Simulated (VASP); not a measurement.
## Te2Pd (Merenskyite): relaxation of cell and atoms with PBE

Crystal: Te2Pd (Merenskyite).

```xyz
3
Lattice="4.1006 0.0000 0.0000 -2.0503 3.5513 0.0000 0.0000 0.0000 5.1970" Properties=species:S:1:pos:R:3 pbc="T T T"
Te    0.0000    2.3675    1.3668
Te    2.0503    1.1838    3.8303
Pd    0.0000    0.0000    0.0000
```

* Program: VASP 6.6.1
* Task: relaxation of cell and atoms
* Functional: PBE
* Potentials or basis: VASP PAW PBE potentials, release 64 (Te, Pd)
* Cutoff: 600 eV
* k mesh: 12 × 12 × 7
* Occupations: methfessel-paxton, width 0.1 eV
* Spin: no spin polarisation
* Further INCAR settings: ALGO = Normal; EDIFF = 1e-07; IBRION = 2; EDIFFG = -0.005; NSW = 90; ISIF = 3

```json
{
  "Relaxed volume": "25.24 Å³/atom",
  "Relaxed cell": "a = 4.101 Å, b = 4.101 Å, c = 5.199 Å, α = 90.00°, β = 90.00°, γ = 120.00°",
  "Space group after relaxing (to 0.05 Å)": "P-3m1 (No. 164)",
  "Energy gained by relaxing": "0.0 meV/atom",
  "Ionic steps": "5",
  "Pressure after relaxing": "0.0 GPa",
  "Largest force after relaxing": "0.004 eV/Å",
  "Band gap on the k mesh": "none (metal or under the smearing width)"
}
```

Forces on the atoms (eV/Å):
```
Te   0.000  0.000 -0.004
Te   0.000  0.000  0.004
Pd   0.000  0.000  0.000
```

Final structure:
```xyz
3
Lattice="4.1011 0.0000 0.0000 -2.0506 3.5517 0.0000 0.0000 0.0000 5.1991" Properties=species:S:1:pos:R:3 pbc="T T T"
Te    0.0000    2.3678    1.3669
Te    2.0506    1.1839    3.8321
Pd    0.0000    0.0000    0.0000
```

Levels at points of the mesh, in eV from the Fermi level:
```csv
k point,band 7,band 8,band 9,band 10,band 11,band 12,band 13,band 14,band 15
"(0.00, 0.00, 0.00)",-3.22,-2.23,-0.09,-0.09,0.65,0.65,1.78,3.12,4.93
"(0.50, 0.00, 0.00)",-3.03,-2.97,-2.95,-2.76,-2.30,0.05,2.22,3.94,5.84
```

Wall time 2.7 min on 1 thread of Intel(R) Xeon(R) 6975P-C (Granite Rapids), on a shared host, peak memory 0.35 GiB.

Spin-orbit coupling is left out, which matters for the levels of Te.
